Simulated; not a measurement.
# Field gradients of K₃VS₄ from run to run

Cell of run 1: a computed structure from the Materials Project (it need not be an observed phase) whose atoms were relaxed with PBE, the cell held.

Space group Pnma (No. 62); a = 9.1511, b = 10.5830, c = 9.2085 Å.

| site | Wyckoff | site symmetry | x | y | z |
| --- | --- | --- | --- | --- | --- |
| K1 | 8d | 1 | 0.0531 | 0.9550 | 0.2077 |
| K2 | 4c | .m. | 0.1381 | 0.2500 | 0.4167 |
| V | 4c | .m. | 0.7833 | 0.7500 | 0.0144 |
| S17 | 8d | 1 | 0.3317 | 0.0819 | 0.0510 |
| S18 | 4c | .m. | 0.1975 | 0.2500 | 0.7520 |
| S22 | 4c | .m. | 0.9997 | 0.2500 | 0.0798 |

One atom of each set is listed.

All runs are DFT with the program (plane waves and PAW, scalar-relativistic unless spin–orbit coupling is named, Γ-centred meshes, Fermi–Dirac smearing where given) in this cell.

Run 1: PBE, atoms relaxed; 420 eV, 3×3×3 k-points, smearing 0.02 eV.
Run 2: r2SCAN, at the relaxed atoms; 500 eV, 3×3×3 k-points, smearing 0.02 eV.
Run 3: LDA, at the relaxed atoms; 420 eV, 3×3×3 k-points, smearing 0.02 eV.

Problem. What does each run give, and what moves the gradients most?

Solution. 

```json
{"run": "1", "K1 V_zz (η)": "1.23 (0.67)", "K2 V_zz (η)": "1.58 (0.62)", "S17 V_zz (η)": "0.83 (0.13)", "S18 V_zz (η)": "1.67 (0.44)", "S22 V_zz (η)": "0.80 (0.66)"}
{"run": "2", "K1 V_zz (η)": "1.34 (0.63)", "K2 V_zz (η)": "1.70 (0.65)", "S17 V_zz (η)": "1.37 (0.13)", "S18 V_zz (η)": "2.27 (0.34)", "S22 V_zz (η)": "1.41 (0.28)"}
{"run": "3", "K1 V_zz (η)": "1.16 (0.74)", "K2 V_zz (η)": "1.46 (0.58)", "S17 V_zz (η)": "0.36 (0.12)", "S18 V_zz (η)": "1.13 (0.69)", "S22 V_zz (η)": "-0.39 (0.70)"}
```

V_zz in 10²¹ V/m²; 5 of the 6 sets of like atoms are followed. Against run 1, the gradient tensors on these sites move by at most 0.62 in run 2 (S22), 0.61 in run 3 (S22). On some sites the largest principal value moves to another axis from run to run, and the sign of V_zz can flip with it.

In run 3 the atoms aren't at the calculated equilibrium (largest force 0.38 eV/Å).

Run times: 3 timed runs behind this (inputs of 32 atoms) took 23 to 47 s of wall time each, on 4 threads of AMD EPYC 9R14 (Zen 4). Launch command: `dft run input.yaml --threads 4 --pin off --max-ram 8192MiB --backend cpu --events-out ev --progress --plain --runs-dir out`. The hosts were shared, and the program was a development build.
